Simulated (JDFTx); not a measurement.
# GeSe under changes of volume

One of the cells (22.151 Å³/atom); the others are scaled copies at fixed shape and fractional positions:

```
CELL_PARAMETERS angstrom
0.00000 2.80845 2.80845
2.80845 0.00000 2.80845
2.80845 2.80845 0.00000
ATOMIC_POSITIONS crystal
Se 0.50000 0.50000 0.50000
Ge 0.00000 0.00000 0.00000
```

Measurements of this composition are mostly on another form, of space group No. 62.

- Program: JDFTx 1.7.0 (patched build)
- Functional: PBE
- Potentials or basis: PseudoDojo-SR-PBE-0.5-standard
- Cutoff: 1170 eV
- Density cutoff: 4680 eV
- k mesh: 8 × 8 × 8
- Occupations: fermi-dirac, width 0.05 eV
- Spin: no spin polarisation

```csv
volume (Å³/atom),energy over the lowest point (meV/atom),pressure (GPa),gap on the mesh (eV)
20.822,32.04,6.0,0.35
21.265,17.91,4.3,0.28
21.708,8.14,2.8,0.20
22.151,2.31,1.5,0.14
22.594,0.00,0.3,0.07
23.037,?,?,?
23.481,4.54,-1.8,0.05
```

What does the run at 23.037 Å³/atom give?

Energy over the lowest point 0.86 meV/atom; pressure -0.8 GPa; gap on the mesh 0.01 eV.

Worked out: A Birch-Murnaghan fit of order 3 (a polynomial in V^(-2/3)) to the other rows has its minimum at 22.69 Å³/atom with B0 = V·E''(V) = 57 GPa and B' = 4.5. It gives 0.84 meV/atom at 23.037 Å³/atom, against the run's 0.86, and -dE/dV = -0.8 GPa, against -0.8.

Energies are extrapolated to zero smearing.

Caveats: the empty levels aren't tightly converged.

A mesh can miss the band edges. Spin-orbit coupling on Ge, Se is left out.

Timing: 7 timed runs behind this (PBE equation of state; inputs of 2 atoms) took 95 to 98 s of wall time each (median 96 s), on one thread of Arm Neoverse V2. Launch command: `jdftx -c 1 -i GeSe.in -o GeSe.out`. The hosts were shared, so the times are rough.
